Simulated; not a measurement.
HgF (space group I4/mmm) relaxed with several functionals (plane waves to 420 eV, scalar-relativistic PAW, no spin-orbit coupling, symmetry kept). The database cell has 18.25 Å³/atom; its temperature or method isn't stated, so the comparison with it is no error of the functional. No moments.

```json
{"functional": "PBE+D3(BJ)", "conventional cell": "a = 3.749 Å, b = 3.749 Å, c = 10.945 Å, α = 90.00°, β = 90.00°, γ = 90.00°", "V (Å³/atom)": "19.23", "against the database cell (%)": "5.4", "gap on mesh (eV)": "1.73", "largest moment (μB)": "0.00"}
{"functional": "LDA", "conventional cell": "a = 3.536 Å, b = 3.536 Å, c = 10.885 Å, α = 90.00°, β = 90.00°, γ = 90.00°", "V (Å³/atom)": "17.02", "against the database cell (%)": "-6.8", "gap on mesh (eV)": "1.31", "largest moment (μB)": "0.00"}
{"functional": "PBE", "conventional cell": "a = 3.894 Å, b = 3.894 Å, c = 10.891 Å, α = 90.00°, β = 90.00°, γ = 90.00°", "V (Å³/atom)": "20.64", "against the database cell (%)": "13.1", "gap on mesh (eV)": "2.11", "largest moment (μB)": "0.00"}
```

Run times: 3 of the runs behind this (inputs of 4 atoms) took 93 s to 3.6 min of wall time each, on one thread of Arm Neoverse V1 (where recorded). Some hosts were shared, and the program was a development build.
